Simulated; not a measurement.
A plane-wave DFT run (scalar-relativistic PAW potentials unless the input names others): input and command.

```yaml
crystal:
  lattice:
    - [6.584, 0.0, 0.0]
    - [0.0, 6.871, 0.0]
    - [0.0, 0.0, 4.342]
  atoms:
    - { symbol: ca, position: [0.0, 0.0, 0.0] }
    - { symbol: Ca, position: [0.5, 0.5, 0.5] }
    - { symbol: Br, position: [0.275, 0.325, 0.0] }
    - { symbol: Br, position: [0.725, 0.675, 0.0] }
    - { symbol: Br, position: [0.775, 0.175, 0.5] }
    - { symbol: Br, position: [0.225, 0.825, 0.5] }
basis:
  ecutwfc: 420
kpoints:
  mp_grid: { grid: [4, 4, 6] }
hamiltonian:
  xc: pbe
scf:
  occupations: { method: gaussian, width: 0.02 }
  max_iter: 60
output:
  forces: true
  eigenvalues: true
  stress: true
```

```bash
dft run input.yaml --threads 1 --pin off --max-ram 2560MiB --backend cpu --events-out ev --progress --plain --runs-dir out
```

Question: What will the program do with this input?

Answer: The program refuses it, because of an unknown element (crystal.atoms[0].symbol: "Ca" → "ca"). With the sound run's settings it is accepted.

Abridged log:
```
Error: YAML parse error: error: line 7 column 17: `ca` is not an element symbol (H … Og, case-exact)
 --> <input>:7:17
  |
5 |     - [0.0, 0.0, 4.342]
6 |   atoms:
7 |     - { symbol: ca, position: [0.0, 0.0, 0.0] }
  |                 ^ `ca` is not an element symbol (H … Og, case-exact)
8 |     - { symbol: Ca, position: [0.5, 0.5, 0.5] }
9 |     - { symbol: Br, position: [0.275, 0.325, 0.0] }
  |
```